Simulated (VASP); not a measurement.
The system is LaAg.

```
CELL_PARAMETERS angstrom
3.76000 0.00000 0.00000
0.00000 3.76000 0.00000
0.00000 0.00000 3.76000
ATOMIC_POSITIONS crystal
La 0.50000 0.50000 0.50000
Ag 0.00000 0.00000 0.00000
```

* Program: VASP 6.6.1
* Task: relaxation of cell and atoms
* Functional: LDA
* Potentials or basis: VASP PAW LDA potentials, release 64 (La, Ag)
* Cutoff: 600 eV
* k mesh: 6 × 6 × 6
* Occupations: fermi-dirac, width 0.1 eV
* Spin: no spin polarisation

At the start: pressure -2.1 GPa; volume 26.58 Å³/atom.

**Question.** How do energy, volume and symmetry change on relaxing?

**Answer.** Over 5 steps the energy falls by 6.4 meV/atom and the volume is 25.65 Å³/atom (-3.5 %); space group Pm-3m (No. 221, to 0.05 Å).

The path:
```
step  energy change (eV)  largest force (eV/Å)  pressure (GPa)  volume (Å³)
   1              0.0000                0.0000           -2.08        53.16
   2             -0.0107                0.0000            0.95        50.54
   3             -0.0129                0.0000           -0.07        51.27
   4             -0.0129                0.0000            0.08        51.22
   5             -0.0129                0.0000           -0.05        51.31
```

Final structure:
```
La Ag
1.0
     3.71589    0.00000    0.00000
     0.00000    3.71589    0.00000
     0.00000    0.00000    3.71589
La Ag
1 1
Cartesian
  1.8579 1.8579 1.8579
  3.7159 0.0000 3.7159
```

Timing: the LDA cell relaxation behind this (2 atoms in its input) took 1.7 min on one MPI rank of Intel Xeon Platinum 8259CL (Skylake/Cascade Lake). The command was `mpirun -np 1 vasp_std > vasp.out`. The host was shared, so the time is rough.
